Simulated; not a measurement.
## WCl6: do the settings matter for the field gradients?

This input was run with an electronic-structure code:

```yaml
crystal:
  lattice:
    - [3.044, 1.7574542194, 5.56]
    - [-3.044, 1.7574542194, 5.56]
    - [0.0, -3.5149084388, 5.56]
  atoms:
    - { symbol: W, position: [0.0, 0.0, 0.0] }
    - { symbol: Cl, position: [0.3866280817, 0.0821313668, 0.7700803069] }
    - { symbol: Cl, position: [0.7700803069, 0.3866280817, 0.0821313668] }
    - { symbol: Cl, position: [0.0821313668, 0.7700803069, 0.3866280817] }
    - { symbol: Cl, position: [0.6133719183, 0.9178686332, 0.2299196931] }
    - { symbol: Cl, position: [0.2299196931, 0.6133719183, 0.9178686332] }
    - { symbol: Cl, position: [0.9178686332, 0.2299196931, 0.6133719183] }
kpoints:
  mp_grid: { grid: [6, 6, 6] }
scf:
  occupations: { method: fermi_dirac, width: 0.02 }
hamiltonian:
  xc: revpbe
  pseudopotentials: { kind: paw }
  dispersion: d3bjatm
output:
  forces: true
  stress: true
  populations: true
  efg:
    quadrupole_moments_barn: { Cl: -0.08112 }
    contact_densities: true
```

It converged. Of its output the block on the nuclei alone is shown, without the SCF iterations, energies, forces and stress (one atom of each set):

```
--- PAW observables at the nuclei: V_zz in 10²¹ V/m², potentials from the cell's mean, atoms counted from 1 ---
  atom   1  W  V_zz =    -0.136124   η = 0.0000   by run symmetry: allowed
            electrostatic potential = -14794.685529 V   contact ρ = 8827002.688080 e/Å³
  atom   2  Cl V_zz =   +10.001163   η = 0.0495   by run symmetry: allowed   C_q = -19.6170 MHz
            electrostatic potential = -1773.581464 V   contact ρ = 24112.518934 e/Å³
```

Q: Can these gradients be trusted, and how do they compare with a run on standard settings?

A: They agree with the standard run. Against the standard input the change is `hamiltonian.xc`: pbe → revpbe; `hamiltonian.dispersion`: not typed → d3bjatm. A site carries the number of its first atom; V_zz in 10²¹ V/m².

```tsv
site	atom	V_zz standard	η standard	V_zz here	η here
W	1	-0.12	0.00	-0.14	0.00
Cl	2	9.76	0.05	10.00	0.05
```

The largest change of V_zz is on Cl, from 9.76 to 10.00. In per cent, |V_zz| changes by +3 on Cl (all sites that start above 0.5). The dispersion term itself leaves the density as it is.

On the reference run: Without spin–orbit coupling the gradients at and beside W can be off by some per cent, at some sites by more.

Run times: of two timed runs behind this (inputs of 7 atoms), the shorter needed 16 s of wall time and the longer 54 s, on one thread of Arm Neoverse V2. Launch command: `dft run input.yaml --threads 1 --pin off --max-ram 3072MiB --backend cpu --events-out ev --progress --plain --runs-dir out`. The hosts were shared, so the times are rough. The program was a development build.
